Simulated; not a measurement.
Runs of the program on SnS2 (Berndtite-2T). Symmetry: P-3m1, No. 164, trigonal system. The conventional cell has a = 3.639 Å, b = 3.639 Å, c = 5.868 Å, α = 90.00°, β = 90.00°, γ = 120.00°. Sn (site symmetry -3m) has 6 S at 2.56 Å as nearest neighbours. S (site symmetry 3m) is surrounded by 3 Sn at 2.56 Å.

```csv
task,level,potentials or basis,cell,k mesh,cutoff (eV),points for each segment of the path,mesh quality,gap on the mesh (eV),pressure (GPa),V0 of scaled cells (Å³/atom),B0 (GPa),largest force (eV/Å)
single point,PBE,built-in PAW,as given,4 × 4 × 2,420,-,coarse,1.50,4.6,-,-,0.22
band structure,r2SCAN,built-in PAW,as given,8 × 8 × 5,500,14,not flagged,1.78,2.1,-,-,0.02
equation of state,PBE,PseudoDojo stringent,as given,8 × 8 × 5,1388,-,not flagged,-,-,(a),72,-
equation of state,PBE,built-in PAW accurate,as given,8 × 8 × 5,770,-,not flagged,-,-,(b),72,-
relaxation of cell and atoms,PBEsol,built-in PAW,relaxed,8 × 8 × 5,420,-,not flagged,1.45,0.0,-,-,-
```

Alike in all rows: no spin polarisation; smearing fermi-dirac 0.05 eV.

Problem. Fill in the values left out.

Solution. (a) 23.66; (b) 23.65.

Caveats: some runs use coarse meshes; this functional lacks dispersion, which binds the layers, so the pressure and a relaxed spacing across them are unreliable (some runs); spin-orbit coupling is left out, which moves the levels of the heavy elements (some runs); the PAW data sets come from PBE, with cores solved anew for the run's functional, which leaves a small shift of forces and pressure (some runs); the cell was scaled at fixed shape and fractional positions, which overstates the stiffness of a crystal with free parameters, most of all of layers and chains (some runs); odd divisions of the mesh miss points on the zone boundary, where band edges often lie, so the gap on the mesh can be too wide (some runs); the plane-wave basis is chosen anew once the cell has moved, so the energies of steps on either side of that aren't comparable (some runs).

A k mesh can miss the band edges, and the runs leave out spin-orbit coupling on Sn.

Wall time of the runs with 3 atoms in the input: PBE single point, 0.67 s; PBEsol cell relaxation, 5.2 s; r2SCAN band structure, 5.4 s; PBE equation of state (2 runs), 32 to 52 s each. They ran on 2 threads of Arm Neoverse V1 or Intel Xeon 6975P-C (Granite Rapids). Each time covers all that its run computed. The hosts were shared, so the times are rough. The program was a development build.
